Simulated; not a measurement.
Predict the output of the script below (the DFT code, driven from Python).

Input file `bapb3.cif`:
```cif
data_BaPb3
_cell_length_a 5.123779
_cell_length_b 5.123779
_cell_length_c 5.123779
_cell_angle_alpha 90.00000
_cell_angle_beta 90.00000
_cell_angle_gamma 90.00000
_symmetry_space_group_name_H-M 'P 1'
_symmetry_Int_Tables_number 1
loop_
_symmetry_equiv_pos_as_xyz
'x, y, z'
loop_
_atom_site_label
_atom_site_type_symbol
_atom_site_fract_x
_atom_site_fract_y
_atom_site_fract_z
Ba1 Ba    0.000000    0.000000    0.000000
Pb2 Pb    0.000000    0.500000    0.500000
Pb3 Pb    0.500000    0.000000    0.500000
Pb4 Pb    0.500000    0.500000    0.000000
```

`bapb3_robust.py`:
```python
"""Stop the SCF of BaPb3 from a callback once the residual is small."""

import dft as az
from ase.io import read

atoms = read("bapb3.cif")
structure = az.Crystal.from_ase(atoms)

job = (
    structure.calculation()
    .scf(tolerance=1e-07)
    .kpoints(5, center="gamma")
    .functional("PBE")
    .occupations(az.OccupationsMethod.METHFESSEL_PAXTON, width=0.15)
)

token = az.CancelToken()


def watch(event):
    if event["event"] == "scf_iter":
        row = event["data"]
        print(f"iteration {row['iter']:2d}  Harris-Foulkes {row['harris_foulkes_ev']:.5f} eV  residual {row['dr2_ev']:.2e} eV")
        if row["dr2_ev"] < 1e-3:
            token.cancel()


try:
    job.session().plan().execute(on_event=watch, cancel=token)
    print("finished before the stop was seen")
except az.CancelledError:
    print("stopped by the token")
```

`python bapb3_robust.py` gives:
```text
DeckWarning: basis.ecutwfc = 420 eV, auto-derived from the records' recommended cutoffs: set by Ba (normal level)
iteration  1  Harris-Foulkes -41670.12153 eV  residual 1.04e-02 eV
iteration  2  Harris-Foulkes -41670.11876 eV  residual 4.44e-03 eV
iteration  3  Harris-Foulkes -41670.11775 eV  residual 3.13e-04 eV
stopped by the token
```
(Warnings from the package without file and line.)

Caveats:
- Absolute energies stand on the zero of these potentials, so only differences at equal settings mean something. A total without «per atom» is that of the cell as typed.
- Spin-orbit coupling, which matters for elements this heavy, is left out.
- This cell is a computed structure, which may not be the phase found in nature.
- Hardware and time: 1.4 s on 1 thread of Intel(R) Xeon(R) 6975P-C (Granite Rapids) (shared host), peak memory 0.48 GiB.

(Lines on the test bed's own set-up are left out of the output.)
